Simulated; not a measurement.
**MoN: from the listed structure to its properties**

This session takes MoN and sets out to relax cell and atoms, compute bands, density of states and charges and see how the gap depends on the functional.

Method: DFT PBE, scalar-relativistic, plane waves, PAW.

## 1. The starting structure

It takes space group P6_3/mmc (No. 194, hexagonal). Conventional cell: a = 2.871 Å, b = 2.871 Å, c = 5.707 Å, α = 90.00°, β = 90.00°, γ = 120.00°. Mo (site symmetry -3m) has 6 N at 2.19 Å as nearest neighbours. N (site symmetry -6m2) has 6 Mo at 2.19 Å as nearest neighbours.

Structure file:

```xyz
4
Lattice="2.8705 0.0000 0.0000 -1.4353 2.4859 0.0000 0.0000 0.0000 5.7067" Properties=species:S:1:pos:R:3 pbc="T T T"
Mo    0.0000    0.0000    0.0000
Mo    0.0000    0.0000    2.8533
N     1.4353    0.8286    1.4267
N     0.0000    1.6573    4.2800
```

Source of the structure: the Materials Project (structure only).

## 2. A first look at the start

input.yaml reads:

```yaml
crystal:
  lattice:
    - [2.8705080651, 0.0, 0.0]
    - [-1.4352540325, 2.4859329061, 0.0]
    - [0.0, 0.0, 5.706674]
  atoms:
    - { symbol: Mo, position: [0.0, 0.0, 0.0], spin: 1.0 }
    - { symbol: Mo, position: [0.0, 0.0, 0.5], spin: 1.0 }
    - { symbol: "N", position: [0.66666667, 0.33333333, 0.25] }
    - { symbol: "N", position: [0.33333333, 0.66666667, 0.75] }
basis:
  ecutwfc: 420
kpoints:
  mp_grid: { grid: [9, 9, 4] }
hamiltonian:
  xc: pbe
scf:
  occupations: { method: gaussian, width: 0.1 }
  lower_state_search: "off"
output:
  forces: true
  stress: true
  eigenvalues: true
  populations: true
magnetization:
  spin_polarized: true
```

Launch:

```console
$ dft run input.yaml --threads 1 --pin off --max-ram 2560MiB --backend cpu --events-out ev --progress --plain --runs-dir out
```

Log, cut to the lines that bear on the results:

```text
Warning: RAYON_NUM_THREADS=1 ignored (pool sized by the plan → 1); use --threads N
[...]
Pseudopotentials: kind: paw
Pseudopotential: Mo, paw, valence charge 14, recommended cutoff 420 eV (normal), Mo.paw
Pseudopotential: N, paw, valence charge 5, recommended cutoff 420 eV (normal), N.paw
Functional definition: PBE
[...]
Crystal: 4 atoms, lattice volume = 40.722 Å³
Basis set: ecut = 420 eV, 799 PW (Γ), exchange–correlation on 40×40×80 points (8 copies of the dense FFT grid, shifted against one another)
Bands: 24, of which v1, the nominal top of the filled ones, is band 19 counted from 1 (18 counted from 0)
Symmetry: 24 space group operations
Space group: P63/mmc (ITA 194), of the structure as read, at distance tolerance 3.4e-5 Å
Magnetic group: BNS 194.263 (UNI 1493), of the structure as read, at distance tolerance 3.4e-5 Å
k-points: 36 of 324
[...]
WARN: the starting moments were not kept: the SCF closed with an absolute magnetisation of 5.2e-6 μB, where they sum to 2 μB in size (2 sites). That is at most 0.1 of that sum. Measured as dr2_m measures the in/out step, that magnetisation stands 4.0e-12 eV from none, at or under the [...]
Free energy (F): -10681.611362 eV
[...]
E sigma→0 (E₀):  -10681.607193 eV
Entropy (-TS):   -0.008338 eV (-2.084 meV/atom)
Fermi energy:    20.611925 eV
[...]
--- Forces (eV/Å), atoms counted from 1 ---
  atom   1  Mo    -0.00000000    -0.00000000     0.00000000
  atom   2  Mo    -0.00000000    -0.00000000     0.00000000
  atom   3  N      0.00000000    -0.00000000     0.00000000
  atom   4  N     -0.00000000     0.00000000     0.00000000
[...]
--- Stress (GPa, compression-positive) ---
       -3.606876       0.000000       0.000000
        0.000000      -3.606876      -0.000000
       -0.000000      -0.000000      -4.787042
  P = ⅓ Tr σ = -4.0003 GPa (-40.003 kbar)
--- Band table (eV; the first three rows and the last of 72) ---
[... band rows left out ...]
[...]
--- Löwdin populations: 4 sites ---
  site symbol       q [e]    m [muB]
     0     Mo     13.3077    -0.0000
     1     Mo     13.3077    -0.0000
     2      N      5.6254    -0.0000
     3      N      5.6254    -0.0000
  spilling = 0.003521 (of n_electrons = 38.000000)
```

Run time: 3.6 s. Hardware: 1 thread of Intel Xeon 6975P-C (Granite Rapids), shared host; peak memory 0.39 GiB.

By site:

```tsv
atom	Löwdin electrons
Mo1	13.31
Mo2	13.31
N3	5.63
N4	5.63
```

From the probe: pressure -4.0 GPa, largest force 0.00 eV/Å, gap on this mesh none (metal). By this gap the next run takes a mesh of 18×18×8.

## 3. The relaxation

input.yaml reads:

```yaml
crystal:
  lattice:
    - [2.8705080651, 0.0, 0.0]
    - [-1.4352540325, 2.4859329061, 0.0]
    - [0.0, 0.0, 5.706674]
  atoms:
    - { symbol: Mo, position: [0.0, 0.0, 0.0] }
    - { symbol: Mo, position: [0.0, 0.0, 0.5] }
    - { symbol: "N", position: [0.66666667, 0.33333333, 0.25] }
    - { symbol: "N", position: [0.33333333, 0.66666667, 0.75] }
basis:
  ecutwfc: 420
kpoints:
  mp_grid: { grid: [18, 18, 8] }
hamiltonian:
  xc: pbe
scf:
  occupations: { method: gaussian, width: 0.1 }
output:
  forces: true
  stress: true
  eigenvalues: true
  write_density: true
  write_potential: true
  elf: true
  volumetric_format: npy
relax:
  adjacent_minimum: "off"
  f_tol: 0.005
  max_steps: 80
  cell: { stress_tol: 0.05 }
```

Launch:

```console
$ dft run input.yaml --threads 1 --pin off --max-ram 2560MiB --backend cpu --events-out ev --progress --plain --runs-dir out
```

Log:

```text
Warning: RAYON_NUM_THREADS=1 ignored (pool sized by the plan → 1); use --threads N
Engine: dft, x86_64-unknown-linux-gnu
Pseudopotentials: kind: paw
Pseudopotential: Mo, paw, valence charge 14, recommended cutoff 420 eV (normal), Mo.paw
Pseudopotential: N, paw, valence charge 5, recommended cutoff 420 eV (normal), N.paw
Functional definition: PBE
  parameter kappa = 0.804
  parameter beta = 0.06672455060314922
  exchange = pbe_x(kappa = kappa, mu = beta*pi^2/3)
  correlation = pbe_c(beta = beta)
Crystal: 4 atoms, lattice volume = 40.722 Å³
Basis set: ecut = 420 eV, 799 PW (Γ), exchange–correlation on 40×40×80 points (8 copies of the dense FFT grid, shifted against one another)
Bands: 23, of which v1, the nominal top of the filled ones, is band 19 counted from 1 (18 counted from 0)
Symmetry: 24 space group operations
Space group: P63/mmc (ITA 194), of the structure as read, at distance tolerance 3.4e-5 Å
k-points: 185 of 2592
Non-local potential: Mo, projectors of the file, l = 0: 3, l = 1: 2, l = 2: 2, l = 3: 1
Non-local potential: N, projectors of the file, l = 0: 2, l = 1: 2, l = 2: 1
PAW form: soft (Blöchl's): semilocal exchange-correlation on the pseudo side does not see the compensation charge
PAW one-centre angular grid: Mo, 590 points (default); XC on 64 Gauss nodes
PAW one-centre angular grid: N, 110 points (default); XC on 64 Gauss nodes
Initial density: superposition of atomic densities (neutral atoms: chi_scale 0, normalization atom), corrected by the library's trained network
Initial wavefunctions: pseudopotential atomic-orbital guess
Functional: x = pbe(κ = 0.804, μ = 0.2195149727645171), c = pbe(β = 0.06672455060314922)
SCF iter   1: F=—  HF=-10681.616841 eV  |F-HF|=—  |Δ(HF+E_count)|=         —  Δρ=5.11e-3  dr2=1.09e-2  ethr=1.77e-3  ⟨swp⟩=5.1  Hψ=18664  notcnv=0
preconditioner: auto → Kerker (q_TF=auto, 2.697 Å⁻¹)  [metal: Δε(μ)=0.023 eV  Ē_g=8.307 eV  σ=0.100 eV  W_gap=0.13  n_scr=10 (ndim 8)  ℏωp=27.3 eV  f_vac=0.000  D(μ)=1.99/eV (n_scr^D=22)]
SCF iter   2: F=—  HF=-10681.615969 eV  |F-HF|=—  |Δ(HF+E_count)|=   8.72e-4  Δρ=2.52e-3  dr2=2.56e-3  ethr=2.87e-5  ⟨swp⟩=1.2  Hψ=5931  notcnv=0
SCF iter   3: F=—  HF=-10681.615788 eV  |F-HF|=—  |Δ(HF+E_count)|=   1.81e-4  Δρ=5.42e-4  dr2=1.24e-4  ethr=6.75e-6  ⟨swp⟩=2.1  Hψ=5868  notcnv=0
SCF iter   4: F=—  HF=-10681.615764 eV  |F-HF|=—  |Δ(HF+E_count)|=   2.49e-5  Δρ=1.06e-4  dr2=4.15e-6  ethr=3.26e-7  ⟨swp⟩=2.5  Hψ=6590  notcnv=0
SCF iter   5: F=—  HF=-10681.615794 eV  |F-HF|=—  |Δ(HF+E_count)|=   3.02e-5  Δρ=2.22e-5  dr2=1.36e-7  ethr=1.09e-8  ⟨swp⟩=2.2  Hψ=6606  notcnv=0
SCF iter   6: F=-10681.615794 eV  HF=-10681.615794 eV  |F-HF|=1.49e-9  |Δ(HF+E_count)|=   2.96e-8  Δρ=4.11e-6  dr2=6.04e-9  ethr=2.63e-10  ⟨swp⟩=9.1  Hψ=26506  notcnv=0
SCF 1 converged in 6 iterations: F = -10681.615794 eV  dr2 = 6.04e-9
relax step   1: F+E_penalty+E_count = -10681.61579389 eV  Δ(F+E_penalty+E_count) = +0.000e0 eV  max|allowed force component| = 2.452e-16 eV/Å  Δτ_max = 0.0000 Å  P = -4.039 GPa  Ω = 40.722 Å³  (6 SCF iters, dr2 threshold 1.00e-7 eV, accepted)
Crystal: 4 atoms, lattice volume = 40.110 Å³
Initial density: handed on by an earlier stage of this run
Initial wavefunctions: those handed on with the density
iter 1 solved again at ethr=1.49e-5 eV; its pass at ethr=3.10e-3 eV (dr2=5.67e-3 eV) is discarded
SCF iter   1: F=—  HF=-10681.623980 eV  |F-HF|=—  |Δ(HF+E_count)|=         —  Δρ=3.69e-3  dr2=5.86e-3  ethr=1.49e-5  ⟨swp⟩=1.0  Hψ=25511  notcnv=0
preconditioner: auto → Kerker (q_TF=auto, 2.704 Å⁻¹)  [metal: Δε(μ)=0.017 eV  Ē_g=8.405 eV  σ=0.100 eV  W_gap=0.10  n_scr=10 (ndim 8)  ℏωp=27.5 eV  f_vac=0.000  D(μ)=2.00/eV (n_scr^D=22)]
SCF iter   2: F=—  HF=-10681.622949 eV  |F-HF|=—  |Δ(HF+E_count)|=   1.03e-3  Δρ=1.32e-3  dr2=7.66e-4  ethr=1.49e-5  ⟨swp⟩=2.0  Hψ=5152  notcnv=0
SCF iter   3: F=—  HF=-10681.622810 eV  |F-HF|=—  |Δ(HF+E_count)|=   1.40e-4  Δρ=3.04e-4  dr2=1.98e-5  ethr=2.01e-6  ⟨swp⟩=2.0  Hψ=5851  notcnv=0
SCF iter   4: F=—  HF=-10681.622842 eV  |F-HF|=—  |Δ(HF+E_count)|=   3.21e-5  Δρ=3.41e-5  dr2=3.60e-7  ethr=5.22e-8  ⟨swp⟩=2.8  Hψ=7490  notcnv=0
iter 5 did not close the SCF: its close was put off for the readings that it lacked (scf_convergence_deferred on its scf_iter line)
SCF iter   5: F=-10681.622842 eV  HF=-10681.622842 eV  |F-HF|=1.35e-9  |Δ(HF+E_count)|=   1.18e-7  Δρ=9.06e-6  dr2=3.60e-8  ethr=9.49e-10  ⟨swp⟩=2.6  Hψ=7106  notcnv=0
SCF iter   6: F=-10681.622842 eV  HF=-10681.622842 eV  |F-HF|=5.84e-10  |Δ(HF+E_count)|=   3.41e-9  Δρ=2.43e-6  dr2=2.67e-9  ethr=9.48e-11  ⟨swp⟩=5.8  Hψ=25146  notcnv=0
SCF 2 converged in 6 iterations: F = -10681.622842 eV  dr2 = 2.67e-9
relax step   2: F+E_penalty+E_count = -10681.62284200 eV  Δ(F+E_penalty+E_count) = -7.048e-3 eV  max|allowed force component| = 7.864e-17 eV/Å  Δτ_max = 0.0000 Å  P = +1.162 GPa  Ω = 40.110 Å³  energy of the carried Pulay correction = +1.764e-3 eV  (6 SCF iters, dr2 threshold 4.00e-7 eV, accepted)
Crystal: 4 atoms, lattice volume = 40.253 Å³
iter 1 solved again at ethr=8.94e-7 eV; its pass at ethr=3.10e-3 eV (dr2=3.40e-4 eV) is discarded
SCF iter   1: F=—  HF=-10681.623141 eV  |F-HF|=—  |Δ(HF+E_count)|=         —  Δρ=9.63e-4  dr2=3.71e-4  ethr=8.94e-7  ⟨swp⟩=2.2  Hψ=25269  notcnv=0
preconditioner: auto → Kerker (q_TF=auto, 2.702 Å⁻¹)  [metal: Δε(μ)=0.007 eV  Ē_g=8.361 eV  σ=0.100 eV  W_gap=0.04  n_scr=10 (ndim 8)  ℏωp=27.5 eV  f_vac=0.000  D(μ)=2.01/eV (n_scr^D=22)]
SCF iter   2: F=—  HF=-10681.623103 eV  |F-HF|=—  |Δ(HF+E_count)|=   3.85e-5  Δρ=3.89e-4  dr2=6.31e-5  ethr=8.94e-7  ⟨swp⟩=2.2  Hψ=5661  notcnv=0
SCF iter   3: F=—  HF=-10681.623087 eV  |F-HF|=—  |Δ(HF+E_count)|=   1.62e-5  Δρ=1.02e-4  dr2=4.72e-6  ethr=1.66e-7  ⟨swp⟩=2.0  Hψ=5535  notcnv=0
iter 4 did not close the SCF: its close was put off for the readings that it lacked (scf_convergence_deferred on its scf_iter line)
SCF iter   4: F=-10681.623085 eV  HF=-10681.623085 eV  |F-HF|=7.91e-8  |Δ(HF+E_count)|=   1.26e-6  Δρ=2.11e-5  dr2=1.58e-7  ethr=1.24e-8  ⟨swp⟩=2.1  Hψ=6128  notcnv=0
iter 5 did not close the SCF: its close was put off for the readings that it lacked (scf_convergence_deferred on its scf_iter line)
SCF iter   5: F=-10681.623085 eV  HF=-10681.623085 eV  |F-HF|=1.17e-9  |Δ(HF+E_count)|=   1.86e-8  Δρ=3.92e-6  dr2=4.24e-9  ethr=4.15e-10  ⟨swp⟩=2.1  Hψ=6465  notcnv=0
SCF iter   6: F=-10681.623085 eV  HF=-10681.623085 eV  |F-HF|=9.09e-12  |Δ(HF+E_count)|=  3.24e-10  Δρ=7.19e-7  dr2=1.77e-10  ethr=1.12e-11  ⟨swp⟩=4.9  Hψ=23283  notcnv=0
SCF 3 converged in 6 iterations: F = -10681.623085 eV  dr2 = 1.77e-10
relax step   3: F+E_penalty+E_count = -10681.62308534 eV  Δ(F+E_penalty+E_count) = -2.433e-4 eV  max|allowed force component| = 2.220e-16 eV/Å  Δτ_max = 0.0000 Å  P = +0.032 GPa  Ω = 40.253 Å³  energy of the carried Pulay correction = +1.349e-3 eV  (6 SCF iters, dr2 threshold 4.00e-7 eV, accepted)
[... 12 lines left out ...]
relax step   4: F+E_penalty+E_count = -10681.62313040 eV  Δ(F+E_penalty+E_count) = -4.506e-5 eV  max|allowed force component| = 2.128e-16 eV/Å  Δτ_max = 0.0000 Å  P = -0.012 GPa  Ω = 40.253 Å³  energy of the carried Pulay correction = +1.350e-3 eV  (6 SCF iters, dr2 threshold 3.50e-7 eV, accepted)
[... 16 lines left out ...]
relax step   5: F+E_penalty+E_count = -10681.62181027 eV  Δ(F+E_penalty+E_count) = +1.320e-3 eV  max|allowed force component| = 1.850e-16 eV/Å  Δτ_max = 0.0000 Å  P = -0.056 GPa  Ω = 40.253 Å³  stress off target by 6.42e-2 GPa  SCF on the basis re-selected at this cell (its energy is not comparable with the rows above)  (8 SCF iters)
[... 14 lines left out ...]
relax step   6: F+E_penalty+E_count = -10681.62182969 eV  Δ(F+E_penalty+E_count) = -1.943e-5 eV  max|allowed force component| = 2.498e-16 eV/Å  Δτ_max = 0.0000 Å  P = -0.000 GPa  Ω = 40.247 Å³  energy of the carried Pulay correction = +1.832e-5 eV  (6 SCF iters, accepted)
iter 1 solved again at ethr=1.35e-8 eV; its pass at ethr=3.10e-3 eV (dr2=5.13e-6 eV) is discarded
SCF iter   1: F=—  HF=-10681.621779 eV  |F-HF|=—  |Δ(HF+E_count)|=         —  Δρ=1.45e-6  dr2=2.94e-10  ethr=1.35e-8  ⟨swp⟩=3.6  Hψ=32243  notcnv=0
SCF iter   2: F=—  HF=-10681.621809 eV  |F-HF|=—  |Δ(HF+E_count)|=   2.98e-5  Δρ=7.67e-7  dr2=5.83e-11  ethr=1.00e-12  ⟨swp⟩=3.1  Hψ=9488  notcnv=0
iter 3 did not close the SCF: its close was put off for the readings that it lacked (scf_convergence_deferred on its scf_iter line)
SCF iter   3: F=-10681.621809 eV  HF=-10681.621809 eV  |F-HF|=1.09e-11  |Δ(HF+E_count)|=  2.91e-11  Δρ=4.85e-7  dr2=2.26e-11  ethr=1.00e-12  ⟨swp⟩=1.0  Hψ=4255  notcnv=0
iter 4 did not close the SCF: its close was put off for the readings that it lacked (scf_convergence_deferred on its scf_iter line)
SCF iter   4: F=-10681.621809 eV  HF=-10681.621809 eV  |F-HF|=5.46e-12  |Δ(HF+E_count)|=  1.64e-11  Δρ=1.93e-8  dr2=6.17e-14  ethr=1.00e-12  ⟨swp⟩=1.0  Hψ=4255  notcnv=0
iter 5 did not close the SCF: its close was put off for the readings that it lacked (scf_convergence_deferred on its scf_iter line)
SCF iter   5: F=-10681.621809 eV  HF=-10681.621809 eV  |F-HF|=5.46e-12  |Δ(HF+E_count)|=  3.64e-12  Δρ=1.39e-8  dr2=7.75e-14  ethr=1.00e-12  ⟨swp⟩=1.0  Hψ=4255  notcnv=0
iter 6 did not close the SCF: its close was put off for the readings that it lacked (scf_convergence_deferred on its scf_iter line)
SCF iter   6: F=-10681.621809 eV  HF=-10681.621809 eV  |F-HF|=0.00e0  |Δ(HF+E_count)|=  1.82e-12  Δρ=1.03e-8  dr2=2.14e-14  ethr=1.00e-12  ⟨swp⟩=1.0  Hψ=4255  notcnv=0
SCF iter   7: F=-10681.621809 eV  HF=-10681.621809 eV  |F-HF|=5.46e-12  |Δ(HF+E_count)|=  1.82e-12  Δρ=5.20e-9  dr2=3.23e-15  ethr=1.00e-12  ⟨swp⟩=2.4  Hψ=11344  notcnv=0
SCF 7 converged in 7 iterations: F = -10681.621809 eV  dr2 = 3.23e-15
relax step   7: F+E_penalty+E_count = -10681.62180852 eV  Δ(F+E_penalty+E_count) = +2.117e-5 eV  max|allowed force component| = 2.405e-16 eV/Å  Δτ_max = 0.0000 Å  P = -0.000 GPa  Ω = 40.247 Å³  stress off target by 4.97e-4 GPa  SCF on the basis re-selected at this cell (its energy is not comparable with the rows above)  (7 SCF iters)
basis re-selected at this cell: Δ(F+E_penalty+E_count) = +2.117e-5 eV, ΔP = -0.000 GPa vs the last step (what re-selecting the basis moved, of the pressure what is left beyond the Pulay correction that the steps carried, after the strain that the cell walked since its last selection, with what the two solves' SCF thresholds leave and, on support functions, any second-order correction that the steps lacked; it is no measure of the basis error at this ecutwfc). This SCF's stress stands 4.97e-4 GPa from its target on what of the cell is left free (relax.cell.stress_tol is 5.00e-2 GPa) and its largest allowed force component is 2.41e-16 eV/Å (relax.f_tol is 5.00e-3 eV/Å): within both
SCF converged after 7 iterations
Free energy (F): -10681.621809 eV
Harris-Foulkes:  -10681.621809 eV  (|F-HF|=5.46e-12)
Internal energy: -10681.611734 eV  (E = F + TS)
E sigma→0 (E₀):  -10681.616771 eV
Entropy (-TS):   -0.010075 eV (-2.519 meV/atom)
Fermi energy:    20.892687 eV
--- Per-component energies (eV) ---
  E_band       = -35.082902
  E_kinetic    = 1147.463305
  E_local      = -1750.220423  (includes V_loc(G=0)·N_el)
  E_nonlocal   = 375.379879
  E_hartree    = 565.153146
  E_xc         = -488.741590
  E_vxc        = -613.200665  (∫ρ·V_xc dr)
  E_paw        = -6656.210118  (= ΣΔE_a)
  E_vpaw       = -324.811493  (= ΣTr[D̂ρ^β])
  E_aug_tail   = 0.000204  (compensation charges beyond the density's cutoff)
  E_ewald      = -3874.436137
  E_smearing   = -0.010075  (= −TS)
  E_closure    = -0.000000  (closes the sum)
  Σ components = -10681.621809   (vs F -10681.621809, Δ=0.00e0)
--- Forces (eV/Å), atoms counted from 1 ---
  atom   1  Mo     0.00000000     0.00000000    -0.00000000
  atom   2  Mo     0.00000000     0.00000000     0.00000000
  atom   3  N     -0.00000000    -0.00000000     0.00000000
  atom   4  N      0.00000000     0.00000000    -0.00000000
  max |Σ_I F_I| component: 7.40e-17 eV/Å
--- Stress (GPa, compression-positive) ---
       -0.000419      -0.000000       0.000000
       -0.000000      -0.000419       0.000000
        0.000000       0.000000      -0.000497
  P = ⅓ Tr σ = -0.0004 GPa (-0.004 kbar)
--- Band table (eV; the first three rows and the last of 185) ---
  k-point 0: bands = ["-41.1963", "-41.1154", "-15.8889", "-15.0557", "-14.7539", "-14.7539", "-14.6825", "-14.6825", "3.3506", "5.4581", "12.0780", "15.2430", "15.2430", "15.7625", "17.2777", "18.7043", "18.7043", "19.1218", "19.1218", "19.7126", "19.7126", "22.1074", "22.3463"]
  k-point 1: bands = ["-41.1933", "-41.1185", "-15.8589", "-15.0893", "-14.7512", "-14.7512", "-14.6852", "-14.6852", "3.4199", "5.3582", "12.2179", "15.3090", "15.3090", "15.5806", "17.4398", "18.1408", "18.1408", "19.6491", "19.6491", "19.7575", "19.7575", "21.8244", "22.3637"]
  k-point 2: bands = ["-41.1846", "-41.1273", "-15.7728", "-15.1842", "-14.7436", "-14.7436", "-14.6930", "-14.6930", "3.6198", "5.0881", "12.6065", "15.1213", "15.5054", "15.5054", "17.4458", "17.4458", "17.8684", "19.8851", "19.8851", "20.1633", "20.1633", "21.1103", "22.5050"]
  k-point 184: bands = ["-40.9993", "-40.9993", "-15.4183", "-15.4183", "-15.4027", "-15.4027", "-15.2488", "-15.2488", "5.3622", "5.3622", "13.1503", "13.1503", "14.6594", "14.6594", "15.0909", "15.0909", "19.2740", "19.2740", "22.1030", "22.1030", "22.3933", "22.3933", "22.9655"]
--- Relaxed structure (5 steps of the walk, 5 accepted, 2 SCFs on fresh bases) ---
  F+E_penalty+E_count = -10681.62180852 eV   max|allowed force component| = 2.405e-16 eV/Å   (the final SCF, on the basis selected at the relaxed cell)
  cell:  # Å, volume = 40.2468 Å³
    - [2.8592079901691343, -2.8753830171503287e-11, 2.0755791358486008e-34]
    - [-1.4296039950596653, 2.4761467542042945, -1.3277096097137917e-34]
    - [4.126326497244785e-34, -6.655365318136749e-35, 5.68471970073049]
  atoms:
    - { symbol: Mo, position: [-2.558113401371246e-34, -4.947990694913008e-35, 5.4929571974722344e-39] }
    - { symbol: Mo, position: [-2.0559374619500404e-34, 1.8107325781171378e-35, 0.5] }
    - { symbol: N, position: [0.6666666666666666, 0.3333333333333334, 0.25] }
    - { symbol: N, position: [0.33333333333333326, 0.6666666666666667, 0.75] }
```

Run time: 35 s. Hardware: 1 thread of Intel Xeon 6975P-C (Granite Rapids), shared host; peak memory 0.48 GiB.

Step by step:

```
step  energy from step 1 (eV/cell)  largest force component (eV/Å)  pressure (GPa)  volume (Å³)
   1                        0.0000                          0.0000           -4.04        40.72
   2                       -0.0070                          0.0000            1.16        40.11
   3                       -0.0073                          0.0000            0.03        40.25
   4                       -0.0073                          0.0000           -0.01        40.25
   5                       -0.0060                          0.0000           -0.06        40.25
   6                       -0.0060                          0.0000            0.00        40.25
   7                       -0.0060                          0.0000            0.00        40.25
```

Step 1 is the start. Steps 5, 7 each repeat the geometry before them on a plane-wave basis chosen anew, so the energy can jump there without any move.

|  | before | after | change |
| --- | --- | --- | --- |
| a (Å) | 2.871 | 2.859 | -0.4 % |
| b (Å) | 2.871 | 2.859 | -0.4 % |
| c (Å) | 5.707 | 5.685 | -0.4 % |
| volume (Å³/atom) | 10.18 | 10.06 | -1.2 % |
| shortest distance (Å) | 2.187 | 2.178 | -0.4 % |
| space group (0.01 Å) | P6_3/mmc | P6_3/mmc | same |

The run keeps the 24 symmetry operations of the start, so it could not have lowered the symmetry.

Density in a lattice plane of the grid's cell (edges 2.86 and 5.68 Å, at 0.000 of the third edge), which holds Mo.

Ten even steps from '0' (0.30 e/Å³) to '9' (6.52 e/Å³):
```
996200000269
653100000135
110000000001
000000000000
000000000000
000000000000
110000000001
653100000135
996200000269
997300000379
996200000269
653100000135
110000000001
000000000000
000000000000
000000000000
110000000001
653100000135
996200000269
997300000379
```
Columns run along the first of these edges and rows up along the second, over one cell in 12 and 20 even steps from the bottom left corner. Atoms in the plane (fractional): Mo at (1.00, 0.00), Mo at (1.00, 0.50).

ELF in the same plane.

Values, 12 rows by 6 columns:
```
0.73 0.65 0.20 0.27 0.20 0.65
0.33 0.20 0.33 0.54 0.33 0.20
0.20 0.25 0.56 0.68 0.56 0.25
0.35 0.21 0.33 0.53 0.33 0.21
0.74 0.66 0.19 0.27 0.19 0.66
0.29 0.72 0.33 0.25 0.33 0.72
0.74 0.66 0.19 0.27 0.19 0.66
0.35 0.21 0.33 0.53 0.33 0.21
0.20 0.25 0.56 0.68 0.56 0.25
0.33 0.20 0.33 0.54 0.33 0.20
0.73 0.65 0.20 0.27 0.20 0.65
0.23 0.71 0.34 0.26 0.34 0.71
```
Columns run along the first of these edges and rows up along the second, over one cell in 6 and 12 even steps from the bottom left corner. Atoms in the plane (fractional): Mo at (1.00, 0.00), Mo at (1.00, 0.50).

Both are smooth fields of the valence electrons: close to the nuclei they are not physical.

Outside the cores ELF peaks at 0.83 in the shell around N, 0.7 Å from N.

(Continued in part 2 of 4.)
